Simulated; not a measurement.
This log comes from an electronic-structure code, run on MgF2 (Pa-3) from a database of computed structures. The geometry is the r2SCAN minimum.

The cell:
```xyz
12
Lattice="4.9351 0.0000 0.0000 0.0000 4.9351 0.0000 0.0000 0.0000 4.9351" Properties=species:S:1:pos:R:3 pbc="T T T"
Mg    0.0000    2.4676    2.4676
Mg    2.4676    2.4676    0.0000
Mg    2.4676    0.0000    2.4676
Mg    0.0000    0.0000    0.0000
F     1.6829    0.7847    4.1505
F     0.7847    4.1505    1.6829
F     4.1505    1.6829    0.7847
F     3.2522    3.2522    3.2522
F     1.6829    1.6829    1.6829
F     0.7847    3.2522    4.1505
F     4.1505    0.7847    3.2522
F     3.2522    4.1505    0.7847
```

Abridged output:
```
Functional definition: r2SCAN
Crystal: 12 atoms, lattice volume = 120.198 Å³
Basis set: ecut = 500 eV, 2969 PW (Γ)
Bands: 60, of which v1, the nominal top of the filled ones, is band 48 counted from 1 (47 counted from 0)
Symmetry: 24 space group operations
k-points: 27 of 64 (irreducible under 4 space group operations, time reversal used)
SCF 1 converged in 8 iterations: F = -14205.812189 eV  dr2 = 2.48e-11
Free energy (F): -14205.812189 eV
Fermi energy:    2.906089 eV
--- Dielectric response (ions clamped): 1 representative field direction + reference, on 27 of 64 k-points ---
  ε∞ (high-frequency dielectric tensor):
        2.045280     0.000000     0.000000
        0.000000     2.045280     0.000000
        0.000000     0.000000     2.045280
  Born effective charges Z* (e; rows j = field, columns β = displacement):
    site 0:
         2.06527    0.02645   -0.01530
         0.01530    2.06527    0.02645
        -0.02645    0.01530    2.06527
    site 1:
         2.06527    0.02645    0.01530
         0.01530    2.06527   -0.02645
         0.02645   -0.01530    2.06527
    site 2:
         2.06527   -0.02645    0.01530
        -0.01530    2.06527    0.02645
         0.02645    0.01530    2.06527
    site 3:
         2.06527   -0.02645   -0.01530
        -0.01530    2.06527   -0.02645
        -0.02645   -0.01530    2.06527
    site 4:
        -1.03263   -0.07185    0.07612
        -0.07612   -1.03263   -0.07185
         0.07185   -0.07612   -1.03263
    site 5:
        -1.03263   -0.07185   -0.07612
        -0.07612   -1.03263    0.07185
        -0.07185    0.07612   -1.03263
    site 6:
        -1.03263    0.07185   -0.07612
         0.07612   -1.03263   -0.07185
        -0.07185   -0.07612   -1.03263
    site 7:
        -1.03263    0.07185    0.07612
         0.07612   -1.03263    0.07185
         0.07185    0.07612   -1.03263
    site 8:
        -1.03263    0.07185    0.07612
         0.07612   -1.03263    0.07185
         0.07185    0.07612   -1.03263
    site 9:
        -1.03263    0.07185   -0.07612
         0.07612   -1.03263   -0.07185
        -0.07185   -0.07612   -1.03263
    site 10:
        -1.03263   -0.07185   -0.07612
        -0.07612   -1.03263    0.07185
        -0.07185    0.07612   -1.03263
    site 11:
        -1.03263   -0.07185    0.07612
        -0.07612   -1.03263   -0.07185
         0.07185   -0.07612   -1.03263
```

Problem. Write the input file that gave this output.

Solution.
```yaml
crystal:
  # lattice and atoms as above
kpoints:
  mp_grid: { grid: [4, 4, 4] }
hamiltonian:
  xc: r2scan
scf:
  occupations: { method: fixed }
dielectric: {}
```
A response with clamped ions alone is the dielectric block. Keys that aren't typed take their defaults; thresholds and the kind of smearing can't be read off these lines.

Wall time 24 s on 1 × NVIDIA H100 80GB HBM3 with 2 threads of AMD EPYC 7R13 Processor (Zen 3), with other jobs on the host, load about 0.8 per core; peak host memory 2.3 GiB.

Calculated for a static, non-magnetic cell.

For a response run the program warns that the ground state's bands aren't all converged, so ε∞ carries an extra error.
